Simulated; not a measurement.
LaHg, DFT, PBE, all-electron LAPW, scalar-relativistic, run on 1 thread of Intel(R) Xeon(R) 6975P-C (Granite Rapids) on a shared host.

The cell is COD entry 1523850, as deposited and not checked against the literature; nothing was relaxed. The listed cell was then made from it by scaling, straining or moving an atom.

Command: `dft run input.yaml --threads 1 --pin off --max-ram 2048MiB --backend cpu --events-out ev --progress --plain --runs-dir out`

```yaml
crystal:
  lattice:
    - [3.8112475462, 0.0, 0.0]
    - [0.0, 3.8112475462, 0.0]
    - [0.0, 0.0, 3.8112475462]
  atoms:
    - { symbol: La, position: [0.5, 0.5, 0.5] }
    - { symbol: Hg, position: [0.0, 0.0, 0.0] }
kpoints:
  mp_grid: { grid: [11, 11, 11] }
scf:
  occupations: { method: fermi_dirac, width: 0.08 }
hamiltonian:
  xc: pbe
  pseudopotentials: { kind: all_electron, lapw: { basis_error: 0.001 } }
output:
  forces: true
  stress: true
  eigenvalues: true
```

Task: How large is the problem that the program sets up?

Result: 56 irreducible k-points, 251 plane waves at Γ, 38 bands.

Task: About how long does it take, and how much memory does it use?

Result: 9.3 s of wall time for 10 SCF iterations, with a peak of 0.41 GiB. Times on shared machines scatter by tens of per cent.

Task: And the same cell and mesh by PAW with the default files, asked for forces, stress, eigenvalues, efg, on the same hardware?

Result: 3.4 s, peak memory 0.5 GiB.
